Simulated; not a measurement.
An 8-atom cell of LaF₃ (P6_3/mmc) from a materials database, relaxed with r2SCAN. It is hexagonal, P6_3/mmc (No. 194); conventional cell a = 4.159 Å, c = 7.341 Å, 13.74 Å³ an atom. La has 11 F at 2.40–2.71 Å; F has 4 La at 2.42–2.71 Å and 1 F at 2.50 Å; F has 3 La at 2.40 Å.

```xyz
8
Lattice="4.1587 0.0000 0.0000 -2.0793 3.6015 0.0000 0.0000 0.0000 7.3409" Properties=species:S:1:pos:R:3 pbc="T T T"
La    2.0793    1.2005    5.5057
La    0.0000    2.4010    1.8352
F     0.0000    2.4010    6.7533
F     2.0793    1.2005    3.0829
F     0.0000    0.0000    1.8352
F     0.0000    0.0000    5.5057
F     0.0000    2.4010    4.2580
F     2.0793    1.2005    0.5876
```

4 runs of a plane-wave code on this cell differ in the functional (and in the settings that go with it). Levels are in eV from each run's valence top; v1 is the last filled band, c1 the first empty one.

Run A, mean stress -0.5 GPa (compression positive):
```
point     v2     v1    c1    c2
    Γ  -0.46   0.00  8.49  8.49
    M  -0.49  -0.27  8.47  8.47
    K  -0.43  -0.32  8.42  8.42
    A  -0.55  -0.55  8.49  8.49
    L  -0.67  -0.67  8.49  8.49
    H  -0.47  -0.47  8.41  8.41
```

Run B, mean stress +0.3 GPa (compression positive):
```
point     v2     v1    c1    c2
    Γ  -0.47   0.00  9.48  9.48
    M  -0.50  -0.28  9.52  9.53
    K  -0.43  -0.33  9.49  9.50
    A  -0.56  -0.56  9.55  9.55
    L  -0.68  -0.68  9.56  9.56
    H  -0.48  -0.48  9.42  9.42
```

Run C, mean stress -7.0 GPa (compression positive):
```
point     v2     v1    c1    c2
    Γ  -0.43   0.00  5.97  5.97
    M  -0.48  -0.27  5.94  5.95
    K  -0.43  -0.28  5.88  5.88
    A  -0.52  -0.52  5.97  5.97
    L  -0.63  -0.63  5.96  5.96
    H  -0.43  -0.43  5.89  5.89
```

Run D, mean stress +0.2 GPa (compression positive):
```
point     v2     v1     c1     c2
    Γ  -0.47   0.00  10.29  10.29
    M  -0.50  -0.28  10.35  10.35
    K  -0.44  -0.34  10.31  10.32
    A  -0.56  -0.56  10.37  10.37
    L  -0.69  -0.69  10.39  10.39
    H  -0.49  -0.49  10.23  10.23
```

Q: Match the runs to LDA, r2SCANh, HSE06, PBE0.

A: A is r2SCANh, B is HSE06, C is LDA, D is PBE0. In order of the gap: LDA 5.88, r2SCANh 8.41, HSE06 9.42, PBE0 10.23 eV.

Spin-unpolarised throughout; all numbers are computed.

The runs are scalar-relativistic, without spin-orbit coupling.

The stress of a hybrid is loosely converged in these runs.

The meshes of the hybrids are coarse, so their gaps aren't converged to the digits shown.

Wall time of the runs with 8 atoms in the input: LDA single point, 6.1 s on 2 threads; PBE band structure, 8.5 s on 2 threads; PBE relaxation, 15 s on 2 threads; r2SCAN relaxation, 24 s on 2 threads; HSE06 single point, 35 s on one NVIDIA H100 GPU, with 2 threads; PBE0 single point, 41 s on one NVIDIA H100 GPU, with 2 threads; r2SCANh single point, 41 s on one NVIDIA H100 GPU, with 2 threads. They ran on 2 threads of AMD EPYC 7R13 (Zen 3), plus one NVIDIA H100 GPU for 3 of the runs. The times give a sense of scale, and aren't a controlled comparison. The hosts were shared, so the times are rough. The program was a development build.
